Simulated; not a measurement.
## Li3Pb: computed properties

All numbers below come from DFT PBE, scalar-relativistic, plane waves, PAW.

Plane waves to 420 eV, a k mesh through Γ of 12×12×12 on the computed 4-atom cell and Gaussian smearing (0.10 eV); no spin polarisation.

The structure is relaxed at this level of theory with its symmetry kept. Whether it is the stable form of this composition wasn't checked.

```cif
data_structure
_symmetry_space_group_name_H-M 'P 1'
_symmetry_Int_Tables_number 1
_cell_length_a 4.7388
_cell_length_b 4.7388
_cell_length_c 4.7388
_cell_angle_alpha 60.000
_cell_angle_beta 60.000
_cell_angle_gamma 60.000
_cell_volume 75.25
loop_
_atom_site_label
_atom_site_type_symbol
_atom_site_fract_x
_atom_site_fract_y
_atom_site_fract_z
_atom_site_occupancy
Li1 Li 0.50000 0.50000 0.50000 1
Li2 Li 0.25000 0.25000 0.25000 1
Li3 Li 0.75000 0.75000 0.75000 1
Pb1 Pb 0.00000 0.00000 0.00000 1
```

```
Space group                                                       : Fm-3m (No. 225)
Volume per atom                                                   : 126.9 bohr³
Formation energy from the elements' standard states (uncorrected) : -0.328 eV/atom
Kohn–Sham band gap                                                : none (metal)
Density of states at the Fermi level                              : 1.35 states/eV per cell
Löwdin character within 0.5 eV of the Fermi level                 : Pb 6p 83 %, unprojected 10 %
Bulk modulus                                                      : 25.5 GPa
Its pressure derivative                                           : 3.9
Bader charges (e)                                                 : Li (1 in the cell) 0.83, Li (2 in the cell) 0.82, Pb (1 in the cell) -2.47
```

Spin-orbit coupling is left out, which matters for the bands of heavy elements.

Cost: 11 of the runs behind this took 3.3 to 42 s of wall time each (median 4.9 s), on one thread of Arm Neoverse V1 (where recorded). Among them: PBE single point (8 runs), 4.2 to 42 s each; PBE cell relaxation, 17 s. Launch command of the longest: `dft run input.yaml --threads 1 --pin off --max-ram 2560MiB --backend cpu --events-out ev --progress --plain --runs-dir out`. This isn't a like-for-like benchmark. Some hosts were shared, so the times are rough. The program was a development build.
